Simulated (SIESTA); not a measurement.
Runs of SIESTA 5.4.2 on Hf2Zn. The cell holds a slab with vacuum, 6 atoms: a = 3.224 Å, b = 3.224 Å, c = 24.156 Å, α = 90.00°, β = 90.00°, γ = 90.00°. 

```tsv
potentials or basis	gap on the mesh (eV)	largest force (eV/Å)	work function (eV)
unnamed code (PBE files), DZP (energy shift 0.003 Ry; two zetas on semicore shells)	none	0.42	3.57
PseudoDojo 0.5 standard (PBE files), DZP (energy shift 0.003 Ry; two zetas on semicore shells)	none	0.42	3.49
SG15 1.2 (PBE files) or PseudoDojo by element, DZP (energy shift 0.003 Ry; two zetas on semicore shells)	none	0.69	(a)
SPMS 1.0 (PBE files) or PseudoDojo by element, DZP (energy shift 0.003 Ry; two zetas on semicore shells)	none	(b)	3.06
PseudoDojo 0.4 stringent (PBE files), DZP (energy shift 0.003 Ry; two zetas on semicore shells)	none	0.41	3.58
```

Alike in all rows: task single point; level PBE; no spin polarisation; cell as given; k mesh 8 × 8 × 1; smearing fermi-dirac 0.05 eV; grid cutoff 800 Ry; energy shift 0.003 Ry.

Problem. Fill in the values left out.

Solution. (a) 3.34; (b) 0.37.

Caveats: the basis of atomic orbitals isn't converged, which shifts pressures, moduli and gaps; the valence orbitals were made in a potential fitted to the semicore shell under them, which widens gaps by tenths of an eV or more (some runs).

A k mesh can miss the band edges, and the runs leave out spin-orbit coupling on Hf.

A gap of «none» marks a metal or a gap under the smearing width.

The runs don't all hold the same shells in valence.

Time and hardware: 5 timed runs behind this (PBE single point; inputs of 6 atoms) took 3.4 to 4.8 min of wall time each (median 4.6 min), on one thread of Arm Neoverse V2. Launch command of the longest: `siesta < Hf2Zn.fdf > Hf2Zn.out 2>&1`. The hosts were shared, so the times are rough.
